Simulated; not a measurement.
The system is CrSe2.

```xyz
3
Lattice="3.5281 0.0000 0.0000 -1.7640 3.0554 0.0000 0.0000 0.0000 5.7730" Properties=species:S:1:pos:R:3 pbc="T T T"
Se    0.0000    2.0369    1.4268
Se    1.7640    1.0185    4.3462
Cr    0.0000    0.0000    0.0000
```

The cell comes from a database or a generator and needn't be the stable form of this composition.

```yaml
Program: an electronic-structure code
Task: relaxation of cell and atoms
Functional: PBE
Dispersion: D4
Potentials_or_basis: built-in PAW
Cutoff: "420 eV (not typed: the program's choice for these potentials)"
k_mesh: 9 × 9 × 5
Occupations: fermi-dirac, width 0.05 eV
Spin: collinear spin, ferromagnetic start
Starting_moments: "[0.0, 0.0, 3.0] μB"
```

At the start: volume 20.74 Å³/atom.

Question: Where does the relaxation end?

Answer: It ends after 7 steps and the volume is 19.14 Å³/atom (-7.7 %); space group P-3m1 (No. 164, to 0.05 Å); moment 2.18 μB per cell.

The path:
```csv
step,energy change (eV),largest force (eV/Å),volume (Å³)
1,0.0000,0.1216,62.23
2,-0.0144,0.5538,55.04
3,-0.0541,0.0972,58.14
4,-0.0565,0.0008,57.63
5,-0.0569,0.0008,57.48
6,-0.0570,0.0004,57.41
7,-0.0562,0.0001,57.41
```

Final structure:
```
CELL_PARAMETERS angstrom
3.45185 0.00000 0.00000
-1.72593 2.98939 0.00000
0.00000 0.00000 5.56398
ATOMIC_POSITIONS crystal
Se 0.33333 0.66667 0.26125
Se 0.66667 0.33333 0.73875
Cr 0.00000 0.00000 0.00000
```

Caveat: the plane-wave basis is chosen anew once the cell has moved, so the energies of steps on either side of that aren't comparable; a cell with one magnetic atom can't hold antiferromagnetic order, which such compounds often take.

The PBE+D4 cell relaxation behind this (3 atoms in its input) took 19 s (wall time) on 2 threads of Intel Xeon 6975P-C (Granite Rapids), with a peak memory of 0.49 GiB. The command was `dft run input.yaml --threads 2 --pin off --max-ram 5632MiB --backend cpu --events-out ev --progress --plain --runs-dir out`. The host was shared with other jobs. The program was a development build.
